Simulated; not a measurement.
## CaHN under pressure: fit and missing row

CaHN, I4mm, a = 3.494 Å, c = 5.630 Å. The structure is a Materials Project entry; whether it is the stable form wasn't checked. The program: PBEsol, PAW, 420 eV, Γ-centred 12×12×12 mesh on 3 atoms, Gaussian smearing 0.02 eV; no spin polarisation. Cell and atoms are relaxed at each pressure, and no other structure is tried, so the rows at high pressure may lie past a change of phase.

| V (Å³/atom) | P (GPa) |
| --- | --- |
| ? | 59.99 |
| 9.019 | 30.01 |
| 9.901 | 15.01 |
| 10.488 | 8.02 |
| 11.043 | 2.99 |
| 11.455 | 0.00 |
| 11.959 | -2.95 |

**Question.** Take V0 = 11.455 Å³/atom, fit the third-order Birch–Murnaghan form to the other rows, and predict the missing volume.

**Answer.** With the Eulerian strain f = ½[(V0/V)^(2/3) − 1] and y = P/[3f(1 + 2f)^(5/2)], the form is the line y = B0 + 1.5 B0 (B0′ − 4) f. Rows (f, y): 0.08640, 77.7; 0.05104, 76.9; 0.03028, 76.2; 0.01236, 75.9; -0.01415, 74.7. Means f = 0.03319, y = 76.280; Σ(Δf)² = 0.005833, ΣΔfΔy = 0.1696; the slope is their ratio. y = 75.32 + 29.07 f GPa, so B0 = 75.3 GPa and B0′ = 4 + 2 × (29.07)/(3 × 75.32) = 4.26. P = 59.99 GPa is met at f = 0.13740 (y = 79.31), so V = V0 (1 + 2f)^(−3/2) = 7.958 Å³/atom. The run gave 7.940 Å³/atom, so the fit is 0.018 Å³/atom too high, 0.45 % of the span of the series, against an rms of 0.001 Å³/atom on the fitted rows. The row lies outside the fitted range. The points of y bend away from a line: a fourth-order term fitted to them gives P = 59.90 GPa at this row's volume (the line 60.68, the run 59.99).

Time and hardware: 14 of the runs behind this (inputs of 3 atoms) needed 8.4 to 75 s of wall time each (median 23 s), on one thread (processor not recorded). Among them: PBEsol cell relaxation, 75 s. The program was a development build.
